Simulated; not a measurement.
## BeTe (F-43m): band gap by G0W0 on PBE

Wanted: the gap of BeTe (F-43m) with a many-body correction, and the time that it takes.

Method: PBE, then G0W0 on it, plane waves, PAW.

**The experiments to reproduce.**

- Gap 2.7 eV: absolute (indirect, Gamma to X) gap; bulk crystal (quoted from earlier experiment) (quoted in “The band structure of BeTe - a combined experimental and theoretical study”, 1997, arxiv:cond-mat/9712266).

- Gap 2.8 eV: absolute (indirect, Gamma to X) gap, second literature value; film (quoted from earlier experiment) (quoted in “The band structure of BeTe - a combined experimental and theoretical study”, 1997, arxiv:cond-mat/9712266).

### Step 1. Starting point

It takes space group F-43m (No. 216, cubic). The conventional cell has a = 5.663 Å, b = 5.663 Å, c = 5.663 Å, α = 90.00°, β = 90.00°, γ = 90.00°. Nearest to Be lie 4 Te at 2.45 Å. Nearest to Te lie 4 Be at 2.45 Å. Farther neighbours and most contacts between anions are not listed.

The cell and positions are those that the Materials Project relaxed with its own functionals (PBE, PBE+U or r2SCAN), kept fixed. Spin-orbit coupling is left out unless a step names it.

### Step 2. Bands along the symmetry lines

Levels along a band path and on the mesh show where this functional puts the band edges.

This step: DFT, PBE, plane waves, PAW; PAW set soft_1.

input.yaml reads:

```yaml
crystal:
  lattice:
    - [0.0, 2.8314587876, 2.8314587876]
    - [2.8314587876, 0.0, 2.8314587876]
    - [2.8314587876, 2.8314587876, 0.0]
  atoms:
    - { symbol: Be, position: [0.0, 0.0, 0.0] }
    - { symbol: Te, position: [0.75, 0.75, 0.75] }
kpoints:
  mp_grid: { grid: [8, 8, 8] }
  band_path:
    path:
      - [[0.0, 0.0, 0.0], [-0.5, -0.5, 0.0], [-0.375, -0.375, 0.25]]
      - [[-0.375, 0.0, 0.375], [0.0, 0.0, 0.0], [0.0, 0.0, 0.5], [-0.5, -0.25, 0.25], [-0.5, -0.5, 0.0]]
    npoints: 10
hamiltonian:
  xc: pbe
  pseudopotentials: { kind: paw, paw: { folder: soft_1 } }
scf:
  occupations: { method: fermi_dirac, width: 0.02 }
  n_extra_bands: 4
output:
  eigenvalues: true
  write_density: true
  write_potential: true
  elf: true
  volumetric_format: npy
```

The run is started by

```bash
dft run input.yaml --threads 3 --pin off --max-ram 92160MiB --backend cuda --events-out ev --progress --plain --runs-dir out --devices 1 --max-vram 13GiB
```

Numbers of over 12 decimals in the logs are rounded to 6 here.

The log of the run:

```text
scf.n_extra_bands = 4 over 9 filled bands (N_el = 18.0): the run solves 13 bands
GPUs: using 1 of 1 available (devices: 1).
Engine: dft, x86_64-unknown-linux-gnu
Pseudopotentials: kind: paw
Pseudopotential: Be, paw, valence charge 2, recommended cutoff 420 eV (normal), soft_1/Be.paw
Pseudopotential: Te, paw, valence charge 16, recommended cutoff 420 eV (normal), soft_1/Te.paw
Functional definition: PBE
  parameter kappa = 0.804
  parameter beta = 0.066725
  exchange = pbe_x(kappa = kappa, mu = beta*pi^2/3)
  correlation = pbe_c(beta = beta)
device memory: the entry about to start is reckoned to put 0.7 GiB on a device that reports 49.9 GiB free (of which the cap on the GPU budget leaves the run 13.0 GiB)
GPU FFT provider: cuFFT
GPU libraries: cuBLAS 13.8.2, cuFFT 12.4.0, cuSOLVER 12.3.4
Crystal: 2 atoms, lattice volume = 45.401 Å³
Basis set: ecut = 420 eV, 893 PW (Γ)
Bands: 13, of which v1, the nominal top of the filled ones, is band 9 counted from 1 (8 counted from 0)
Symmetry: 24 space group operations
Space group: F-43m (ITA 216), of the structure as read, at distance tolerance 3.6e-5 Å
k-points: 29 of 512 (time reversal used)
Non-local potential: Be, projectors of the file, l = 0: 2, l = 1: 2, l = 2: 1
Non-local potential: Te, projectors of the file, l = 0: 2, l = 1: 2, l = 2: 2, l = 3: 1
PAW form: soft (Blöchl's): semilocal exchange-correlation on the pseudo side does not see the compensation charge
PAW one-centre angular grid: Be, 110 points (default); XC on 64 Gauss nodes
PAW one-centre angular grid: Te, 590 points (default); XC on 64 Gauss nodes
Initial density: superposition of atomic densities (chi_scale 0.1, normalization cell, long waves kept (reshape's long-wave potential 0.00 eV rms))
Initial wavefunctions: pseudopotential atomic-orbital guess
GPU buffer pool allocated for 19683 grid points (all kernels)
GPU transforms: local potential and band sums: pruned to the plane-wave sphere, on 25×27×27
Functional: x = pbe(κ = 0.804, μ = 0.219515), c = pbe(β = 0.066725)
SCF iter   1: F=—  HF=-7073.662400 eV  |F-HF|=—  |Δ(HF+E_count)|=         —  Δρ=3.03e-2  dr2=4.90e-1  ethr=3.10e-3  ⟨swp⟩=7.1  Hψ=2711  notcnv=0
preconditioner: auto → none  [insulator: Δε(μ)=2.007 eV  Ē_g=10.138 eV  σ=0.020 eV  W_gap=1.00  n_scr=14 (ndim 8)  ℏωp=15.6 eV  f_vac=0.000  D(μ)=0.00/eV (n_scr^D=0)  ε∞_Penn≈3.4]
SCF iter   2: F=—  HF=-7073.541937 eV  |F-HF|=—  |Δ(HF+E_count)|=   1.20e-1  Δρ=1.22e-2  dr2=5.74e-2  ethr=2.72e-3  ⟨swp⟩=2.1  Hψ=730  notcnv=0
SCF iter   3: F=—  HF=-7073.539772 eV  |F-HF|=—  |Δ(HF+E_count)|=   2.16e-3  Δρ=2.85e-3  dr2=2.46e-3  ethr=3.19e-4  ⟨swp⟩=2.4  Hψ=615  notcnv=0
SCF iter   4: F=—  HF=-7073.540042 eV  |F-HF|=—  |Δ(HF+E_count)|=   2.69e-4  Δρ=7.36e-4  dr2=1.72e-4  ethr=1.37e-5  ⟨swp⟩=3.3  Hψ=763  notcnv=0
SCF iter   5: F=—  HF=-7073.540018 eV  |F-HF|=—  |Δ(HF+E_count)|=   2.37e-5  Δρ=1.12e-4  dr2=2.44e-6  ethr=9.53e-7  ⟨swp⟩=2.0  Hψ=492  notcnv=0
SCF iter   6: F=—  HF=-7073.540101 eV  |F-HF|=—  |Δ(HF+E_count)|=   8.29e-5  Δρ=9.49e-6  dr2=2.48e-8  ethr=5.56e-10  ⟨swp⟩=3.2  Hψ=1480  notcnv=0
SCF iter   7: F=-7073.540101 eV  HF=-7073.540101 eV  |F-HF|=7.73e-11  |Δ(HF+E_count)|=   6.03e-8  Δρ=6.97e-7  dr2=3.69e-10  ethr=1.38e-10  ⟨swp⟩=1.0  Hψ=986  notcnv=0
SCF 1 converged in 7 iterations: F = -7073.540101 eV  dr2 = 3.69e-10
  greatest PAW one-centre occupation: 0.998 electrons in one spin orbital (limit 2), on the Te atom at site 1 (counted from 0), in its partial waves of l = 2
device memory: the entry about to start is reckoned to put 0.8 GiB on a device that reports 53.2 GiB free (of which the cap on the GPU budget leaves the run 13.0 GiB)
NSCF: frozen V_eff on 62 k-points, pencils in batches of 32, up to order 60
SCF converged after 7 iterations
Free energy (F): -7073.540101 eV
Harris-Foulkes:  -7073.540101 eV  (|F-HF|=7.73e-11)
Internal energy: -7073.540101 eV  (E = F + TS)
E sigma→0 (E₀):  -7073.540101 eV
Fermi energy:    8.188700 eV
--- Per-component energies (eV) ---
  E_band       = -271.345913
  E_kinetic    = 191.527725
  E_local      = -1751.808191  (includes V_loc(G=0)·N_el)
  E_nonlocal   = 71.583743
  E_hartree    = 870.802694
  E_xc         = -141.328259
  E_vxc        = -120.772542  (∫ρ·V_xc dr)
  E_paw        = -4733.476686  (= ΣΔE_a)
  E_vpaw       = -403.481379  (= ΣTr[D̂ρ^β])
  E_aug_tail   = 0.000086  (compensation charges beyond the density's cutoff)
  E_ewald      = -1580.841214
  E_smearing   = -0.000000  (= −TS)
  E_closure    = 0.000000  (closes the sum)
  Σ components = -7073.540101   (vs F -7073.540101, Δ=0.00e0)
--- Band table (eV; the first three rows and the last of 29) ---
  k-point 0: bands = [... 5 lower, -5.0150, 7.1755, 7.1755, 7.1755, 10.8163, 10.8163, 10.8163, 10.8800]
  k-point 1: bands = [... 5 lower, -4.8711, 5.8844, 6.9481, 6.9481, 10.6967, 11.1523, 11.1523, 12.1979]
  k-point 2: bands = [... 5 lower, -4.4752, 3.9177, 6.5213, 6.5213, 10.4636, 11.6781, 11.6781, 14.1330]
  k-point 28: bands = [... 5 lower, -3.2090, 2.6702, 3.5758, 4.0545, 12.4729, 12.7135, 12.7670, 13.3139]
```

Wall time 6.4 s (1 × NVIDIA H100 80GB HBM3 (shared by 6 runs) with 3 threads of AMD EPYC 7R13 (Zen 3), shared host); peak memory 0.9 GiB; 3.6 s of CPU time.

In the SCF lines HF is the Harris–Foulkes energy and dr2 the Hartree energy of the density residual, in eV; the loop may stop once dr2 is under the threshold and the program's other checks hold. Hψ counts applications of the Hamiltonian.

This step gave:

```
filled bands         : 9
gap                  : 2.026 eV
valence top at       : Γ
conduction bottom at : X
least direct gap     : 3.641 eV
```

Over mesh and path the gap is 2.026 eV, from k = Γ to k = (-0.500, -0.500, 0.000). The least direct gap found is 3.641 eV, at k = Γ.

The electronic bands at the labelled points (eV, zero at the top of the highest nominally filled band):

```csv
point,band 6,band 7,band 8,band 9,band 10,band 11,band 12,band 13
Γ,-12.19,0.00,0.00,0.00,3.64,3.64,3.64,3.70
halfway,-11.47,-2.86,-1.63,-1.63,2.64,4.40,6.43,6.43
X,-10.42,-5.02,-2.58,-2.58,2.03,2.70,9.64,9.64
halfway,-10.41,-4.92,-3.06,-2.47,2.35,3.37,9.05,9.11
U,-10.44,-4.67,-3.78,-2.17,2.74,5.27,7.85,8.12
jump to K,-10.44,-4.67,-3.78,-2.17,2.74,5.27,7.85,8.12
halfway,-11.41,-3.47,-2.21,-0.65,4.04,4.68,5.20,6.25
Γ,-12.19,0.00,0.00,0.00,3.64,3.64,3.64,3.70
halfway,-11.65,-3.26,-0.65,-0.65,3.29,4.50,4.50,6.96
L,-10.89,-5.43,-1.10,-1.10,3.04,4.62,4.62,7.84
halfway,-10.66,-5.02,-2.83,-1.85,4.20,4.41,6.64,7.73
W,-10.38,-4.51,-3.60,-3.12,5.30,5.54,5.59,6.14
halfway,-10.40,-4.83,-3.05,-2.87,3.05,3.66,8.21,8.39
X,-10.42,-5.02,-2.58,-2.58,2.03,2.70,9.64,9.64
```

The electronic bands as a text plot (rows in eV, shown from -8.0 to 3.7 only):

```
    3.5 |+++     +     +    +++      ++++++++      +         ++
    3.0 |   +++   +++ +   ++                 ++++++            ++
    2.5 |      +++   + +++                                    +
    2.0 |         +++++                                        ++
    1.5 |
    1.0 |
    0.5 |
    0.0 |**                         ******
   -0.4 | **                    ******  * ***
   -0.9 |  **                  *  ***    *   ******
   -1.4 |   ****            ***  *                ****
   -1.9 |       *          *      **      *         * **
   -2.4 |    **  **********     *          *         *  *       *
   -2.9 |      *      **       * *                    *  *******
   -3.4 |       *       *    ** *           *          ** ****
   -3.9 |                ****  *             *           *
   -4.3 |        *         ****               *          ***
   -4.8 |         *********                    *      ***   *****
   -5.3 |                                       ******
   -5.8 |
   -6.3 |
   -6.8 |
   -7.3 |
   -7.8 |
         Γ           X  U|K            Γ         L        W     X
```

Valence density in the ac plane of a cell with a along [110], b along [-110] and c along [001] of the cube at fractional y = 0.000, with atoms of Be and Te within 0.2 Å of it. It is the smooth field of the valence electrons, not physical close to the nuclei.

Values in e/Å³, 8 rows by 16 columns, each cell a mean:
```
 0  0  0  0  0  0  0  0  0  0  0  0  0  0  0  0
 0  0  0  0  0  0  0  0  0  0  0  0  0  0  0  0
 0  0  0  0  0  0  0  0  0  0  0  0  0  0  0  0
 0  0  0  0  0  0  0  0  0  0  0  0  0  0  0  0
 0  0  0  1  1  0  0  0  0  0  0  1  1  0  0  0
 0  0  1  8 11  2  0  0  0  0  1  8 11  2  0  0
 0  0  1  5  7  2  0  0  0  0  1  5  7  2  0  0
 0  0  0  0  0  0  0  0  0  0  0  0  0  0  0  0
```
Columns run along a (8.0 Å), rows up along c (5.7 Å), edges of the conventional cell, whose origin can differ from the input's. Atoms in or near the plane, at fractional coordinates: Be at (0.50, 0.00), Be at (0.00, 0.00), Te at (0.75, 0.25), Te at (0.25, 0.25).

ELF in the ac plane of a cell with a along [110], b along [-110] and c along [001] of the cube at fractional y = 0.000, with atoms of Be and Te within 0.2 Å of it. It is the smooth field of the valence electrons, not physical close to the nuclei.

Ten even steps from '0' (0.01) to '9' (0.85), each cell a mean:
```
0034444441000344444410
2221111122222211111222
4320000012443200000124
2210000001222100000012
1100000000111000000001
0000000000000000000000
0001343200000013432000
0024676531000246765310
0146655653001466556530
0365322465103653224651
2564100366325641003663
4785100368547851003685
4897322589648973225896
1699656898316996568983
0278777884002787778840
```
Columns run along a (8.0 Å), rows up along c (5.7 Å), edges of the conventional cell, whose origin can differ from the input's. Atoms in or near the plane, at fractional coordinates: Be at (0.50, 0.00), Be at (0.00, 0.00), Te at (0.75, 0.25), Te at (0.25, 0.25).

### Step 3. G0W0 on the 6×6×6 mesh

G0W0 replaces the xc potential by a self-energy built once from the orbitals of the start. Levels are corrected in the window of bands that the input names, at points of the mesh.

This step: G0W0 on PBE, plane waves, PAW; PAW set soft_1.

input.yaml, the sections that differ from step 2:

```yaml
kpoints:
  mp_grid: { grid: [6, 6, 6] }
scf:
  occupations: { method: fixed }
gw:
  n_empty_bands: 291
  ecut_chi: 200.0
  qp_bands: [v2, c2]
  qp_kpoints: band_edges
  screening: { model: contour_deformation }
# crystal, hamiltonian: as in step 2
# output: removed
```

The log of the run:

```text
GPUs: using 1 of 1 available (devices: 1).
[...]
GPU FFT provider: cuFFT
GPU libraries: cuBLAS 13.8.2, cuFFT 12.4.0, cuSOLVER 12.3.4
Crystal: 2 atoms, lattice volume = 45.401 Å³
Basis set: ecut = 420 eV, 893 PW (Γ)
Bands: 13, of which v1, the nominal top of the filled ones, is band 9 counted from 1 (8 counted from 0)
Symmetry: 24 space group operations
[...]
k-points: 16 of 216 (time reversal used)
[...]
GPU buffer pool allocated for 19683 grid points (all kernels)
[...]
SCF iter   1: F=—  HF=-7073.656853 eV  |F-HF|=—  |Δ(HF+E_count)|=         —  Δρ=3.03e-2  dr2=4.92e-1  ethr=3.10e-3  ⟨swp⟩=4.8  Hψ=1138  notcnv=0  defer=23
[...]
SCF iter   6: F=-7073.534513 eV  HF=-7073.534513 eV  |F-HF|=4.99e-8  |Δ(HF+E_count)|=   2.77e-6  Δρ=9.62e-6  dr2=2.67e-8  ethr=5.56e-10  ⟨swp⟩=5.4  Hψ=1085  notcnv=0
SCF 1 converged in 6 iterations: F = -7073.534513 eV  dr2 = 2.67e-8
[...]
NSCF: frozen V_eff on 16 k-points, pencils in batches of 32, up to order 52
the band table was solved once the SCF had ended and its energy, with any forces and stress, was formed, with the checks that follow a solve (1476 applications of the Hamiltonian). They found nothing against the state; the energy, forces and stress were not computed again (output.eigenvalues in the input reference)
[...]
NSCF: frozen V_eff on 16 k-points
G₀W₀ screening: q 1/16
[... further progress lines ...]
[...]
SCF converged after 6 iterations
Free energy (F): -7073.534513 eV
[...]
Internal energy: -7073.534513 eV  (E = F + TS)
E sigma→0 (E₀):  -7073.534513 eV
Fermi energy:    7.177692 eV
[...]
--- Band table (eV; the first three rows and the last of 16) ---
  k-point 0: bands = [... 5 lower, -5.0127, 7.1777, 7.1777, 7.1777, 10.8172, 10.8172, 10.8172, 10.8819]
  k-point 1: bands = [... 5 lower, -4.7606, 5.2206, 6.8108, 6.8108, 10.6225, 11.3488, 11.3488, 12.8718]
  k-point 2: bands = [... 5 lower, -4.1333, 2.8086, 6.2830, 6.2830, 10.3327, 11.8145, 11.8145, 14.9293]
  k-point 15: bands = [... 5 lower, -3.2140, 2.4830, 3.8767, 4.1745, 10.9132, 11.4704, 14.4808, 14.7694]
--- G₀W₀: contour deformation, 7 samples at zero and on the imaginary axis and 2 off it, 216 q-points, 291 empty bands' worth ---
  eigenvalues of the whole cell's RPA ε∞ on this k-mesh (on a slab, of 1 + 4πα/V) = 7.3305, 7.3305, 7.3305; static W/v taken at q = 0 is 0.136416
  bands read: the sum over 300 bands ends inside a degenerate multiplet in 3 slots, whose members it reads at an even weight; the widest, k=0: bands 299 to 301 (counted from 1) at 2/3 each
  gw.qp_kpoints: band_edges: 7 of 16 stored k-points solved, in 1 pass; an edge of the gap read off the rows below is read off those points alone
    valence top: of the k-points left out ik 8 came nearest to being solved in a further pass, in band 9 (counted from 1, as in the quasiparticle table): it holds the edge there only if its correction is more favourable than any solved in that band by at least 0.504 eV; those differ by 0.088 eV
    conduction bottom: of the k-points left out ik 10 came nearest to being solved in a further pass, in band 10 (counted from 1, as in the quasiparticle table): it holds the edge there only if its correction is more favourable than any solved in that band by at least 0.558 eV; those differ by 0.236 eV
    ik  band        ε_KS         Σx   Σc(E_QP)       V_xc       Z   E_QP_lin       E_QP  E_QP is
     0     8      7.1777   -16.0591     0.8420   -14.3535  0.7906     6.3074     6.3141  root
     0     9      7.1777   -16.0591     0.8420   -14.3535  0.7906     6.3074     6.3141  root
     0    10     10.8172    -6.2217    -4.2087   -10.6917  0.7822    11.0793    11.0785  root
     0    11     10.8172    -6.2217    -4.2087   -10.6917  0.7822    11.0793    11.0785  root
     1     8      6.8108   -15.7542     0.9404   -13.9504  0.7875     5.9403     5.9474  root
     1     9      6.8108   -15.7542     0.9404   -13.9504  0.7875     5.9403     5.9474  root
     1    10     10.6225    -7.0894    -4.2793   -11.5779  0.7863    10.8322    10.8317  root
     1    11     11.3488    -6.3976    -4.3735   -11.0336  0.7784    11.6121    11.6112  root
     2     8      6.2830   -15.6249     1.1552   -13.5840  0.7825     5.3890     5.3973  root
     2     9      6.2830   -15.6249     1.1552   -13.5840  0.7825     5.3890     5.3973  root
     2    10     10.3327    -7.4122    -4.1967   -11.7783  0.7881    10.5025    10.5022  root
     2    11     11.8145    -6.1327    -4.4801   -10.8587  0.7777    12.0613    12.0605  root
     3     8      6.0750   -15.6293     1.2494   -13.4820  0.7805     5.1683     5.1772  root
     3     9      6.0750   -15.6293     1.2494   -13.4820  0.7805     5.1683     5.1772  root
     3    10     10.2193    -7.5483    -4.1668   -11.8723  0.7886    10.3768    10.3765  root
     3    11     11.7972    -5.9472    -4.4250   -10.5981  0.7807    12.0238    12.0231  root
     4     8      6.1967   -15.3498     1.1363   -13.3369  0.7824     5.3119     5.3201  root
     4     9      6.1967   -15.3498     1.1363   -13.3369  0.7824     5.3119     5.3201  root
     4    10     10.2328    -6.0974    -4.0164   -10.2920  0.7887    10.4114    10.4110  root
     4    11     12.1226    -7.7662    -4.7598   -12.7370  0.7741    12.3343    12.3337  root
     9     8      5.0302   -15.2615     1.6444   -12.6846  0.7697     4.0856     4.0978  root
     9     9      5.0302   -15.2615     1.6444   -12.6846  0.7697     4.0856     4.0978  root
     9    10      9.4827    -5.9485    -3.8175    -9.8466  0.7966     9.5633     9.5633  root
     9    11     10.6977    -5.8858    -4.0950   -10.0560  0.7938    10.7730    10.7729  root
    12     8      4.5989   -15.2930     1.8387   -12.5032  0.7641     3.6336     3.6478  root
    12     9      4.5989   -15.2930     1.8387   -12.5032  0.7641     3.6336     3.6478  root
    12    10      9.2029    -5.5033    -3.7920    -9.3204  0.8033     9.2279     9.2279  root
    12    11      9.8793    -6.3691    -3.8327   -10.2666  0.7946     9.9441     9.9440  root
```

Run time: 35 s. Hardware: 1 × NVIDIA H100 80GB HBM3 (shared by 6 runs) with 3 threads; peak memory 1.3 GiB.

This step gave:

```
bands summed                                    : 300
RPA ε∞ on this mesh (eigenvalues)               : 7.331, 7.331, 7.331
plane waves in the screening matrix             : 283
q-points in the mesh                            : 216
G0W0 gap over the corrected points              : 2.914 eV
k of the valence top                            : 0, 0, 0
k of the conduction bottom                      : 0, -0.5, -0.5
starting gap on the mesh                        : 2.025 eV
Z at the valence top                            : 0.7906
Z at the conduction bottom                      : 0.8033
least direct G0W0 gap over the corrected points : 4.764 eV
```

Over 7 of 16 irreducible mesh points the G0W0 gap is 2.914 eV, from k = Γ to k = (0.000, -0.500, -0.500). The PBE gap of this run on the mesh is 2.025 eV. The two states that bound the G0W0 gap lie that far apart at the start, so the correction of the gap is 2.914 − 2.025 = +0.889 eV. The start of this run differs from the step before in mesh (8×8×8 and 6×6×6).

Labels follow the order of the start: v1 is the top filled band, c1 the lowest empty one; levels that stay degenerate share a row, the window can cut a multiplet, doubted levels are not marked in this list, bands outside the window were not corrected, and the list may be a part of the corrected levels. Levels before and after the correction, in eV, zero at the valence-band top of each column:

|  | conduction bottom | valence top |
| --- | --- | --- |
| Kohn-Sham | 2.03 | 0.00 |
| G0W0 | 2.91 | 0.00 |

```csv
,level,occupation,energy (eV)
Kohn-Sham,Γ v2-v1,2,0.000
Kohn-Sham,Γ c1-c2,0,3.639
Kohn-Sham,(0 -0.5 -0.5) v2-v1,2,-2.579
Kohn-Sham,(0 -0.5 -0.5) c1,0,2.025
Kohn-Sham,(0 -0.5 -0.5) c2,0,2.702
G0W0,Γ v2-v1,2,0.000
G0W0,Γ c1-c2,0,4.764
G0W0,(0 -0.5 -0.5) v2-v1,2,-2.666
G0W0,(0 -0.5 -0.5) c1,0,2.914
G0W0,(0 -0.5 -0.5) c2,0,3.630
```

The parts of the quasiparticle energy for the two states that bound the G0W0 gap, in eV on the run's own scale (QP = start + Σx + Σc − Vxc, with Σc at the quasiparticle energy):

```
             edge                        k  band  start       Σx      Σc      Vxc      Z     QP
      valence top                        Γ     8  7.178  −16.059   0.842  −14.354  0.791  6.314
conduction bottom  (0.000, -0.500, -0.500)    10  9.203   −5.503  −3.792   −9.320  0.803  9.228
```

(Part 1 of 2 ends here.)

[Paths, hosts, dates, memory and timing lines, banners, echoed tables and standing remarks are left out of the program output.]

[Logs are printed without paths, hosts, clocks, repeated set-up lines and the standing remarks that a program may print on its own settings, such as how far it seeks lower states.]

[Runs of the session that timed out or met a known fault of the program may be left out.]

[Cells called generated may have been cut or substituted from an entry of the Crystallography Open Database or the Materials Project.]

[Hosts, paths, dates, database ids (printed as entryN), source tags and the programs' standing remarks are cut or masked in the printed files.]

[Where an RPA ε∞ is given, it is that of the G0W0 mesh and is not shown converged in it. Names of k-points follow the symmetry that the program found, which can be lower than the space group named. Band edges on a path are those of the sampled points; other points can move an edge, and change direct to indirect where valleys lie close.]

[Hybrid gaps are those of their k-mesh and are not shown converged in it.]
